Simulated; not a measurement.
Level of theory: DFT PBE, scalar-relativistic, plane waves, PAW. All cells share a 420 eV cutoff and Γ-centred k meshes spaced at most about 0.3 Å⁻¹ (2π included). No spin polarisation.

Temperature and zero-point effects are left out.

Two forms of NaH were relaxed alike.

1.

Space group P-6m2 (No. 187). a = 3.308 Å, b = 3.308 Å, c = 3.025 Å, α = 90.00°, β = 90.00°, γ = 120.00°
| atom | site | symmetry | x | y | z |
| --- | --- | --- | --- | --- | --- |
| Na | 1b | -6m2 | 0.0000 | 0.0000 | 0.5000 |
| H | 1c | -6m2 | 0.3333 | 0.6667 | 0.0000 |

2.

Space group P6_3/mmc (No. 194). a = 3.970 Å, b = 3.970 Å, c = 4.882 Å, α = 90.00°, β = 90.00°, γ = 120.00°
```
atom  site  symmetry       x       y       z
  Na    2c      -6m2  0.3333  0.6667  0.2500
   H    2d      -6m2  0.3333  0.6667  0.7500
```

Question: Which is lower in energy, and by how much?

Answer: Cell 2 is lower, by 58 meV/atom. Cell 1 has the tungsten carbide type, space group P-6m2 (No. 187), 14.3 Å³/atom and a gap of 2.31 eV on its mesh; cell 2 has space group P6_3/mmc (No. 194), 16.7 Å³/atom and a gap of 3.45 eV. Counting H atoms around Na (those within 1.25 times the shortest such distance or 1.15 times the sum of covalent radii), cell 1 has Na 6 and cell 2 has Na 5. The lower one is the more open, so pressure narrows the difference. In cell 1, Na is surrounded by 6 H at 2.44 Å; around H lie 6 Na at 2.44 Å. In cell 2, Na has 3 H at 2.29 Å and 2 H at 2.44 Å; around H lie 3 Na at 2.29 Å and 2 Na at 2.44 Å. Origin: cell 1, invented; cell 2, invented, then shaken at random and relaxed again. The lowest form computed isn't among them: it has the rock salt type, space group Fm-3m (No. 225), 14.1 Å³/atom, is reached from a cell as deposited in COD and lies 25 meV/atom below the best shown. Checks on cell 1: unstable against strain, though with no imaginary mode at Γ (other wave vectors untested). Checks on cell 2: no imaginary mode on a 2×2×2 q mesh.

Kohn–Sham gaps at this level usually fall short of measured ones. With hydrogen, zero-point motion can shift such differences by 10 meV/atom or more. Cells relaxed within their symmetry can be saddle points. Some candidate types were left out of the draw beforehand, so a known form may be missing.
